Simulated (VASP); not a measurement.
Set up this calculation in VASP 6.6.1, as the native input.

```yaml
Task: single point
Functional: PBE
Potentials_or_basis: VASP PAW PBE potentials, release 64 (P_h, B_h)
Cutoff: 1400 eV
k_mesh: 8 × 8 × 5
Occupations: gaussian, width 0.02 eV
Spin: no spin polarisation
Further_INCAR_settings: ADDGRID = False; ALGO = Normal; EDIFF = 1e-08; NBANDS = 16
```

The structure of BP lies in POSCAR:

```
BP
1.0
    3.1883156361      0.0000000000      0.0000000000
   -1.5941578181      2.7611623362      0.0000000000
    0.0000000000      0.0000000000      5.2900735300
P B
2 2
Direct
    0.3333333333      0.6666666667      0.3745926600
    0.6666666667      0.3333333333      0.8745926600
    0.3333333333      0.6666666667      0.0004073400
    0.6666666667      0.3333333333      0.5004073400
```

Measurements of this composition are mostly on another form, of space group No. 216.

One way to write it, as run:

INCAR

```
SYSTEM = BP
  PREC = Accurate
  ENCUT = 1400
  EDIFF = 1E-8
  ISMEAR = 0
  SIGMA = 0.02
  LREAL = .False.
  LASPH = .True.
  NELM = 100
  ALGO = Normal
  ISIF = 2
  LWAVE = .False.
  LCHARG = .False.
  GGA = PE
  NBANDS = 16
  ADDGRID = .False.
```

KPOINTS

```
Automatic mesh
0
Gamma
  8 8 5
  0 0 0
```

Potentials or basis: VASP PAW PBE potentials, release 64 (P_h, B_h).

Launch:

```bash
$ cat potpaw_PBE.64/P_h/POTCAR potpaw_PBE.64/B_h/POTCAR > POTCAR
$ mpirun -np 1 vasp_std > vasp.out
```

It gave:

```json
{"Pressure": "1.5 GPa", "Band gap on the k mesh": "1.19 eV, indirect (least direct gap 2.75 eV)"}
```

Caveat: an odd mesh through Γ misses points on the zone boundary, where band edges often lie.

It took 2.1 min on 1 thread of Intel(R) Xeon(R) Platinum 8375C CPU @ 2.90GHz (Ice Lake), on a shared host, peak memory 0.34 GiB.
